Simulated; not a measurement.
# Piezoelectric tensor of AlAs at 3 GPa (stress–strain coefficients)

All numbers below come from DFT LDA, scalar-relativistic, plane waves, PAW. Plane waves to 420 eV; Γ-centred k mesh 12×12×4; fixed occupations. No spin polarisation.

The cell, relaxed at 3 GPa:
```yaml
crystal:
  lattice:
    - [3.92176, 0.00000, 0.00000]
    - [-1.96088, 3.39634, 0.00000]
    - [0.00000, 0.00000, 6.45218]
  atoms:
    - { symbol: Al, position: [0.33333, 0.66667, 0.00091] }
    - { symbol: Al, position: [0.66667, 0.33333, 0.50091] }
    - { symbol: As, position: [0.33333, 0.66667, 0.37509] }
    - { symbol: As, position: [0.66667, 0.33333, 0.87509] }
```

Problem. Give the relaxed-ion proper piezoelectric stress tensor e_iJ (C/m², Voigt columns xx yy zz yz xz xy).

Solution.
```
x    0.000  0.000  0.000  0.000 -0.078  0.000
y    0.000  0.000  0.000 -0.078  0.000  0.000
z   -0.096 -0.096  0.146  0.000  0.000  0.000
```
Signs follow the orientation of the cell as given.

Problem. With the elastic constants (GPa, Voigt order)
```
146.5  65.9  49.5   0.0   0.0   0.0
 65.9 146.5  49.5   0.0   0.0   0.0
 49.4  49.4 169.3   0.0   0.0   0.0
  0.0   0.0   0.0  31.4   0.0   0.0
  0.0   0.0   0.0   0.0  31.4   0.0
  0.0   0.0   0.0   0.0   0.0  40.3
```
find the strain coefficients d = e·C⁻¹ (pC/N).

Solution.
```
x    0.00  0.00  0.00  0.00 -2.47  0.00
y    0.00  0.00  0.00 -2.47  0.00  0.00
z   -0.76 -0.76  1.30  0.00  0.00  0.00
```

This wurtzite form isn't the usual stable structure of the compound at low pressure.

Cost: 1 run of about 11 core-minutes, on Arm Neoverse V1 (shared hosts).